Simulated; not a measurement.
Starting structure of a cell relaxation (symmetry kept):

```
CELL_PARAMETERS angstrom
-1.75201 1.75201 5.21108
1.75201 -1.75201 5.21108
1.75201 1.75201 -5.21108
ATOMIC_POSITIONS crystal
Ta 0.00000 0.00000 0.00000
Ta 0.75000 0.25000 0.50000
P 0.50000 0.50000 0.00000
P 0.25000 0.75000 0.50000
```

Level of theory: DFT LDA, scalar-relativistic, plane waves, PAW.

Settings: cutoff 420 eV, Γ-centred mesh 16×16×16 on the computed 4-atom cell, Gaussian smearing of 0.10 eV; no spin polarisation.

Problem. What does it relax to?

Solution. The volume drops by 0.81 Å³/atom to 15.19 Å³/atom, and the energy falls by 23.2 meV/atom. Final structure:
```yaml
crystal:
  lattice:
    - [-1.72624, 1.72624, 5.09634]
    - [1.72624, -1.72624, 5.09634]
    - [1.72624, 1.72624, -5.09634]
  atoms:
    - { symbol: Ta, position: [0.00000, 0.00000, 0.00000] }
    - { symbol: Ta, position: [0.75000, 0.25000, 0.50000] }
    - { symbol: P, position: [0.50000, 0.50000, 0.00000] }
    - { symbol: P, position: [0.25000, 0.75000, 0.50000] }
```

Spin–orbit coupling is left out, which can shift energies with elements as heavy as these.

Cost: 1 run of about 3 core-minutes, on AMD EPYC 7R43 (Zen 3) (shared hosts).